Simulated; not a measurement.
The geometry is COD entry 9014756, unchecked; take it as a test cell.

Input and log of a run on BaTiO$_{3}$: DFT, LDA, all-electron PAW with datasets made for the crystal, scalar-relativistic.

Command: `dft run input.yaml --threads 2 --pin off --max-ram 8192MiB --backend cpu --events-out ev --progress --plain --runs-dir out` The run took 110 s on 2 threads of Arm Neoverse V1, with other jobs on the host, peak memory 1.7 GiB.

```yaml
crystal:
  lattice:
    - [2.8276681575, 1.6325549719, 2.317731608]
    - [-2.8276681575, 1.6325549719, 2.317731608]
    - [0.0, -3.2651099438, 2.317731608]
  atoms:
    - { symbol: Ba, position: [0.0, 0.0, 0.0] }
    - { symbol: Ti, position: [0.514, 0.514, 0.514] }
    - { symbol: O, position: [0.4916, 0.4916, 0.9815] }
    - { symbol: O, position: [0.4916, 0.9815, 0.4916] }
    - { symbol: O, position: [0.9815, 0.4916, 0.4916] }
kpoints:
  mp_grid: { grid: [9, 9, 9] }
  band_path:
    path:
      - [0.0, 0.0, 0.0]
      - [0.5, 0.5, 0.5]
      - [0.5025694503, 0.4974305497, 0.5]
      - [0.5, -0.4974305497, 0.4974305497]
      - [0.5, 0.0, 0.0]
      - [0.0, 0.0, 0.0]
      - [0.4987152749, -0.4987152749, 0.0]
      - [0.5012847251, 0.0, 0.4987152749]
      - [0.5, 0.0, 0.5]
    npoints: 8
scf:
  occupations: { method: fermi_dirac, width: 0.05 }
hamiltonian:
  xc: lda
  pseudopotentials: { kind: all_electron, datasets: crystal }
output:
  forces: true
  stress: true
  eigenvalues: true
  efg: { contact_densities: true }
```

What the program printed:

```
hamiltonian.pseudopotentials.datasets: crystal makes datasets for this crystal and solves the spheres of its atoms anew in each pass: cutoff 600.0 eV, the density's 2400.0 eV; for an error of 0.50 meV an atom under PBE, 2.5 meV for the cell; an energy difference from a run of another recipe may be off by several times the error for the cell, under r2SCAN by more, where some 0.1 meV an atom stays at smaller errors; O in spheres of 0.873 Å, 6 of its electrons in bands; Ti in spheres of 0.995 Å, 12 of its electrons in bands; Ba in spheres of 1.376 Å, 10 of its electrons in bands
Ba: output.efg is read without spin–orbit coupling, which moves field gradients at and beside such atoms by some per cent and up to a factor of two; PAW files take it under magnetization.noncollinear and magnetization.spin_orbit
Engine: dft
Pseudopotentials: kind: all_electron
Pseudopotential: Ba, paw, valence charge 10, recommended cutoff 600 eV (normal), Koelling and Harmon's equation, gaussian nucleus
Pseudopotential: Ti, paw, valence charge 12, recommended cutoff 600 eV (normal), Koelling and Harmon's equation, gaussian nucleus
Pseudopotential: O, paw, valence charge 6, recommended cutoff 600 eV (normal), Koelling and Harmon's equation, gaussian nucleus
Functional definition: SPW92
  exchange = slater_x
  correlation = pw_c
Crystal: 5 atoms, lattice volume = 64.196 Å³
Basis set: ecut = 600 eV, 2103 PW (Γ)
Bands: 25, of which v1, the nominal top of the filled ones, is band 20 counted from 1 (19 counted from 0)
Symmetry: 6 space group operations
Space group: R3m (ITA 160), of the structure as read, at distance tolerance 4.0e-5 Å
k-points: 85 of 729 (time reversal used)
Non-local potential: Ba, projectors of the file, l = 0: 2, l = 1: 2, l = 2: 2, l = 3: 2
Non-local potential: Ti, projectors of the file, l = 0: 2, l = 1: 2, l = 2: 2
Non-local potential: O, projectors of the file, l = 0: 1, l = 1: 2
PAW form: soft (Blöchl's): semilocal exchange-correlation on the pseudo side does not see the compensation charge
PAW one-centre angular grid: Ba, 194 points (default); XC on its mesh's 1851 points in the sphere
PAW one-centre angular grid: Ti, 590 points (default); XC on its mesh's 1843 points in the sphere
PAW one-centre angular grid: O, 110 points (default); XC on its mesh's 1899 points in the sphere
Initial density: superposition of atomic densities (neutral atoms: chi_scale 0, normalization atom)
Initial wavefunctions: pseudopotential atomic-orbital guess
Functional: x = slater, c = lda
iter 1 solved again at ethr=6.02e-2 eV; its pass at ethr=1.00e-1 eV (dr2=2.41e1 eV) is discarded
SCF iter   1: F=—  HF=-250509.806929 eV  |F-HF|=—  |Δ(HF+E_count)|=         —  Δρ=1.92e-1  dr2=2.41e1  ethr=6.02e-2  ⟨swp⟩=2.3  Hψ=10727  notcnv=0
preconditioner: auto → Resta (q_TF=auto, 2.521 Å⁻¹)  ε∞=3.5  [insulator: Δε(μ)=6.135 eV  Ē_g=17.893 eV  σ=0.050 eV  W_gap=1.00  n_scr=18 (ndim 8)  ℏωp=28.6 eV  f_vac=0.000  D(μ)=0.00/eV (n_scr^D=0)  ε∞_Penn≈3.5]
SCF iter   2: F=—  HF=-250504.913797 eV  |F-HF|=—  |Δ(HF+E_count)|=    4.89e0  Δρ=1.06e-1  dr2=4.81e0  ethr=6.02e-2  ⟨swp⟩=4.5  Hψ=5855  notcnv=0  defer=4
SCF iter   3: F=—  HF=-250504.262669 eV  |F-HF|=—  |Δ(HF+E_count)|=   6.51e-1  Δρ=2.94e-2  dr2=5.34e-1  ethr=1.20e-2  ⟨swp⟩=3.3  Hψ=5000  notcnv=0  defer=20
SCF iter   4: F=—  HF=-250504.208176 eV  |F-HF|=—  |Δ(HF+E_count)|=   5.45e-2  Δρ=2.79e-2  dr2=5.50e-1  ethr=1.34e-3  ⟨swp⟩=4.5  Hψ=5744  notcnv=0  defer=8
SCF iter   5: F=—  HF=-250504.139742 eV  |F-HF|=—  |Δ(HF+E_count)|=   6.84e-2  Δρ=1.27e-2  dr2=1.25e-1  ethr=1.34e-3  ⟨swp⟩=2.3  Hψ=5090  notcnv=0  defer=28
iter 6 solved again at ethr=4.66e-6 eV; its pass at ethr=3.11e-4 eV (dr2=1.86e-3 eV) is discarded
SCF iter   6: F=—  HF=-250504.120345 eV  |F-HF|=—  |Δ(HF+E_count)|=   1.94e-2  Δρ=1.92e-3  dr2=2.01e-3  ethr=4.66e-6  ⟨swp⟩=4.2  Hψ=10798  notcnv=0  defer=10
SCF iter   7: F=—  HF=-250504.120061 eV  |F-HF|=—  |Δ(HF+E_count)|=   2.85e-4  Δρ=8.86e-4  dr2=5.20e-4  ethr=4.66e-6  ⟨swp⟩=2.0  Hψ=3857  notcnv=0  defer=3
SCF iter   8: F=—  HF=-250504.119986 eV  |F-HF|=—  |Δ(HF+E_count)|=   7.47e-5  Δρ=1.79e-4  dr2=2.90e-5  ethr=1.30e-6  ⟨swp⟩=2.2  Hψ=3860  notcnv=0  defer=2
SCF iter   9: F=—  HF=-250504.119987 eV  |F-HF|=—  |Δ(HF+E_count)|=   9.02e-7  Δρ=5.70e-5  dr2=3.84e-6  ethr=7.25e-8  ⟨swp⟩=4.0  Hψ=4823  notcnv=0  defer=1
SCF iter  10: F=—  HF=-250504.119986 eV  |F-HF|=—  |Δ(HF+E_count)|=   4.65e-7  Δρ=5.13e-5  dr2=2.40e-6  ethr=9.60e-9  ⟨swp⟩=2.3  Hψ=3865  notcnv=0
SCF iter  11: F=-250504.119986 eV  HF=-250504.119986 eV  |F-HF|=9.02e-8  |Δ(HF+E_count)|=   4.49e-7  Δρ=1.10e-5  dr2=9.99e-8  ethr=6.00e-9  ⟨swp⟩=2.2  Hψ=3848  notcnv=0
1 of the run's printed levels, from -20.37 eV on, may lie off, as they stand: their residual norms reach 0.0010 eV (residual_norms_ev in the JSON report holds each one's)
SCF 1 converged in 11 iterations: F = -250504.119983 eV  dr2 = 9.99e-8
  Residual-converged pass: ⟨swp⟩=5.1  Hψ=8177  notcnv=0  max |occ|·‖R‖ = 6.5e-6 eV (tolerance 6.7e-6 eV)  dr2=9.16e-8  dr2_onsite=2.46e-8  max |Δocc| = 4.9e-15
  greatest PAW one-centre occupation: 0.978 electrons in one spin orbital (limit 2), on the Ti atom at site 1 (counted from 0), in its partial waves of l = 0
NSCF: frozen V_eff on 65 k-points
SCF converged after 11 iterations
Free energy (F): -250504.119983 eV
Harris-Foulkes:  -250504.119983 eV  (|F-HF|=9.02e-8)
Internal energy: -250504.119983 eV  (E = F + TS)
E sigma→0 (E₀):  -250504.119983 eV
Past the cutoff: the bands carry plane waves up to 1.75 times it, of which those up to 1.5 times it add -0.000052 eV an atom, each by itself; the spheres take 0.000140 eV an atom off the energy for waves past 1.75 times it
By the cutoff:   a pressure is off by up to 0.006 GPa (1.2 times the spheres' own share and the shells' term, over an atom's volume, and 0.004 GPa: a bound that held against runs at twice the plane waves)
Past the cutoffs: a stress includes 0.0016 GPa for waves and charges beyond them, in addition to the slope of what the spheres take
In the spheres:  the bands' charges fall short by 2.3e-6 e at most (sound up to 1e-3)
Fermi energy:    12.990524 eV
--- Per-component energies (eV) ---
  The terms above E_closure are by the made datasets' own strengths, without shells solved beside the bands.
--- Forces (eV/Å), atoms counted from 1 ---
  atom   1  Ba     0.00000000     0.00000000     0.11881375
  atom   2  Ti     0.00000000     0.00000000     0.07757345
  atom   3  O     -0.00000000    -0.05702842    -0.06542321
  atom   4  O     -0.04938806     0.02851421    -0.06542321
  atom   5  O      0.04938806     0.02851421    -0.06542321
  max |Σ_I F_I| component: 1.18e-4 eV/Å
--- Stress (GPa, compression-positive) ---
       -5.915149      -0.000000      -0.000000
       -0.000000      -5.915149      -0.000000
       -0.000000      -0.000000      -6.059227
  P = ⅓ Tr σ = -5.9632 GPa (-59.632 kbar)
--- PAW observables at the nuclei: V_zz in 10²¹ V/m², potentials from the cell's mean, atoms counted from 1 ---
  atom   1  Ba V_zz =    +0.343551   η = 0.0000   by run symmetry: allowed
            electrostatic potential = -9623.136691 V   contact ρ = 2057075.490591 e/Å³
  atom   2  Ti V_zz =    +1.118121   η = 0.0000   by run symmetry: allowed
            electrostatic potential = -2527.020378 V   contact ρ = 56472.506934 e/Å³
  atom   3  O  V_zz =    +1.767499   η = 0.0385   by run symmetry: allowed
            electrostatic potential = -625.512349 V   contact ρ = 2125.802034 e/Å³
  atom   4  O  V_zz =    +1.767499   η = 0.0385   by run symmetry: allowed
            electrostatic potential = -625.512349 V   contact ρ = 2125.802034 e/Å³
  atom   5  O  V_zz =    +1.767499   η = 0.0385   by run symmetry: allowed
            electrostatic potential = -625.512349 V   contact ρ = 2125.802034 e/Å³
--- Band table (eV; the first three rows and the last of 85) ---
  k-point 0: bands = ["-43.7778", "-20.3719", "-20.3719", "-20.3636", "-12.7589", "-4.6775", "-3.9806", "-3.9806", "2.0834", "2.0834", "2.0863", "9.6202", "9.6202", "9.6256", "10.4768", "10.4768", "10.7044", "11.3259", "11.4657", "11.4657", "14.1279", "14.1279"]
  k-point 1: bands = ["-43.7776", "-20.3771", "-20.3717", "-20.3647", "-12.7449", "-4.6842", "-3.9764", "-3.9740", "2.1026", "2.1045", "2.1385", "9.4038", "9.5847", "9.5945", "10.3293", "10.3503", "10.6298", "11.0980", "11.4069", "11.4436", "14.1512", "14.3274"]
  k-point 2: bands = ["-43.7773", "-20.3926", "-20.3710", "-20.3648", "-12.7093", "-4.7362", "-3.9658", "-3.9154", "2.1524", "2.1557", "2.2725", "8.8795", "9.4646", "9.4792", "10.0588", "10.1047", "10.4300", "10.7018", "11.2406", "11.2662", "14.2014", "14.7377"]
  k-point 84: bands = ["-43.7747", "-20.4189", "-20.4188", "-20.4101", "-12.4975", "-3.8106", "-3.7638", "-3.7561", "1.3749", "1.3755", "1.4513", "7.5142", "8.1851", "8.1939", "9.3414", "9.4590", "9.4995", "11.7144", "11.7171", "11.7655", "16.1205", "16.2549"]
```
